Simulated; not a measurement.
The system is LaSb.

```
La Sb
1.0
     0.00000    3.24500    3.24500
     3.24500    0.00000    3.24500
     3.24500    3.24500    0.00000
La Sb
1 1
Direct
  0.00000 0.00000 0.00000
  0.50000 0.50000 0.50000
```

| Item | Value |
| --- | --- |
| Program | unnamed code |
| Task | relaxation of cell and atoms |
| Functional | LDA |
| Potentials or basis | built-in PAW |
| Cutoff | 420 eV (not typed: the program's choice for these potentials) |
| k mesh | 7 × 7 × 7 |
| Occupations | fermi-dirac, width 0.05 eV |
| Spin | no spin polarisation |

At the start: volume 34.17 Å³/atom.

Where does the relaxation end?

It ends after 5 steps and the volume is 32.80 Å³/atom (-4.0 %); space group Fm-3m (No. 225, to 0.05 Å).

The path:
```csv
step,energy change (eV),largest force (eV/Å),volume (Å³)
1,0.0000,0.0000,68.34
2,-0.0101,0.0000,63.72
3,-0.0206,0.0000,65.72
4,-0.0207,0.0000,65.61
5,-0.0204,0.0000,65.61
```

Final structure:
```xyz
2
Lattice="0.0000 3.2012 3.2012 3.2012 0.0000 3.2012 3.2012 3.2012 0.0000" Properties=species:S:1:pos:R:3 pbc="T T T"
La    0.0000    0.0000    0.0000
Sb    3.2012    3.2012    3.2012
```

Caveat: the plane-wave basis is chosen anew once the cell has moved, so the energies of steps on either side of that aren't comparable; the PAW data sets come from PBE, with cores solved anew for the run's functional, which leaves a small shift of forces and pressure.

The LDA cell relaxation behind this (2 atoms in its input) took 3.8 s (wall time) on 2 threads of Intel Xeon Platinum 8488C (Sapphire Rapids), with a peak memory of 0.42 GiB. The command was `dft run input.yaml --threads 2 --pin off --max-ram 5632MiB --backend cpu --events-out ev --progress --plain --runs-dir out`. The host was shared, so the time is rough. The program was a development build.
